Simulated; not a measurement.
Runs of the program on WS2 (Tungstenite). The structure is hexagonal, space group P6_3/mmc (No. 194). Conventional cell: a = 3.180 Å, b = 3.180 Å, c = 12.500 Å, α = 90.00°, β = 90.00°, γ = 120.00°. Around W (site symmetry -6m2) lie 6 S at 2.41 Å. S (site symmetry 3m) is surrounded by 3 W at 2.41 Å.

```csv
task,level,potentials or basis,U,cell,cutoff (eV),points for each segment of the path,hubbard projectors,double counting,gap on the mesh (eV),pressure (GPa),relaxed volume (Å³/atom),largest force (eV/Å)
relaxation of cell and atoms,PBE,built-in PAW,-,relaxed,420,-,-,-,1.78,0.0,21.79,-
relaxation of cell and atoms,PBE+D4,built-in PAW,-,relaxed,420,-,-,-,0.99,0.0,17.53,-
band structure,PBE+U,built-in PAW,W d U = 2 eV,as given,420,14,ortho-atomic (the default),fll (the default),1.17,2.4,-,0.14
band structure,PBE+U,built-in PAW,W d U = 5 eV,as given,420,14,ortho-atomic (the default),fll (the default),(d),2.7,-,0.16
band structure,PBE,built-in PAW,-,as given,420,14,-,-,1.12,2.3,-,0.13
relaxation of cell and atoms,PBE,JTH PAW,-,relaxed,1290,-,-,-,1.77,0.0,(c),-
band structure,PBE+U,built-in PAW,W d U = 3 eV,as given,420,14,ortho-atomic (the default),fll (the default),1.20,2.5,-,0.14
band structure,PBE+U,built-in PAW,W d U = 4 eV,as given,420,14,ortho-atomic (the default),fll (the default),(a),2.6,-,0.15
relaxation of cell and atoms,PBE,SPMS NC,-,relaxed,544,-,-,-,1.72,0.0,21.30,-
relaxation of cell and atoms,PBE+D3(BJ)-ATM,built-in PAW,-,relaxed,420,-,-,-,1.01,0.0,17.64,-
relaxation of cell and atoms,PBE+D3(BJ),built-in PAW,-,relaxed,420,-,-,-,(b),0.0,17.43,-
```

Alike in all rows: no spin polarisation; k mesh 10 × 10 × 3; smearing fermi-dirac 0.05 eV.

Task: Fill in the values left out.

Result: (a) 1.24; (b) 0.96; (c) 21.74; (d) 1.26.

Caveats: spin-orbit coupling is left out, which moves the levels of the heavy elements; odd divisions of the mesh miss points on the zone boundary, where band edges often lie, so the gap on the mesh can be too wide (some runs); the plane-wave basis is chosen anew once the cell has moved, so the energies of steps on either side of that aren't comparable (some runs); the k mesh misses the band edges, so the gap on the mesh is wider than the one along the path (some runs); this functional lacks dispersion, which binds the layers, so the pressure and a relaxed spacing across them are unreliable (some runs); the volume moved by over 15 % (some runs); this functional lacks dispersion, which binds the layers, so the pressure and a relaxed spacing across them are unreliable, and here the layers came unbound (some runs).

A k mesh can miss the band edges, and the runs leave out spin-orbit coupling on W.

Run times: 11 timed runs behind this (inputs of 6 atoms) took 14 s to 2.5 min of wall time each (median 31 s), on 2 threads of various Arm Neoverse processors. Among them: PBE+U band structure (4 runs), 14 to 19 s each; PBE band structure, 16 s; PBE+D3(BJ) cell relaxation, 31 s; PBE+D4 cell relaxation, 32 s; PBE cell relaxation (3 runs), 45 s to 2.5 min each. Launch command: `dft run input.yaml --threads 2 --pin off --max-ram 5632MiB --backend cpu --events-out ev --progress --plain --runs-dir out`. Each time covers all that its run computed. The hosts were shared with other jobs. The program was a development build.
